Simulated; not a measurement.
## Two states of FeAgO2

```yaml
crystal:
  lattice:
    - [3.00008, 0.00000, 0.00000]
    - [-1.50004, 2.59814, 0.00000]
    - [0.00000, 0.00000, 12.23625]
  atoms:
    - { symbol: Fe, position: [0.00000, 0.00000, 0.00000] }
    - { symbol: Fe, position: [0.00000, 0.00000, 0.50000] }
    - { symbol: O, position: [0.33330, 0.66670, 0.08330] }
    - { symbol: O, position: [0.66660, 0.33330, 0.58330] }
    - { symbol: O, position: [0.33330, 0.66670, 0.41670] }
    - { symbol: O, position: [0.66670, 0.33340, 0.91670] }
    - { symbol: Ag, position: [0.33330, 0.66670, 0.25000] }
    - { symbol: Ag, position: [0.66660, 0.33330, 0.75000] }
```

Single point with PBE, with U_eff = 5.96 eV on Fe d (atomic projectors). Cutoff 420 eV, PAW datasets, 9×9×2 Γ-centred k mesh, fermi-dirac filling (width 0.0804 eV).

State A: Fe1 up, Fe2 down (collinear spin). State B: Fe1 up, Fe2 up (collinear spin).

**Question.** Compare the two self-consistent states.

**Answer.** State A is lower by 2.7 meV an atom at zero smearing.

| state | free energy (meV/atom) | largest moment in a small sphere (μB) | net moment (μB/cell) | gap on mesh (eV) | pressure (GPa) | largest force (eV/Å) |
| --- | --- | --- | --- | --- | --- | --- |
| A | 0.0 | 3.91 | 0.00 | 1.43 | 16.1 | 0.38 |
| B | 2.7 | 3.91 | 10.00 | 0.92 | 16.2 | 0.36 |

Origin: a database entry at a rescaled volume. Caveats: atoms or cell far from equilibrium; gaps of Fe, Co and Ni magnets come out low on these datasets; an odd or shifted mesh can miss the band edges, so this level's true gap may be smaller.

Timing: of two timed runs behind this (inputs of 8 atoms), the shorter took 3.6 min of wall time and the longer 4.6 min, on one thread (processor not recorded). The program was a development build.
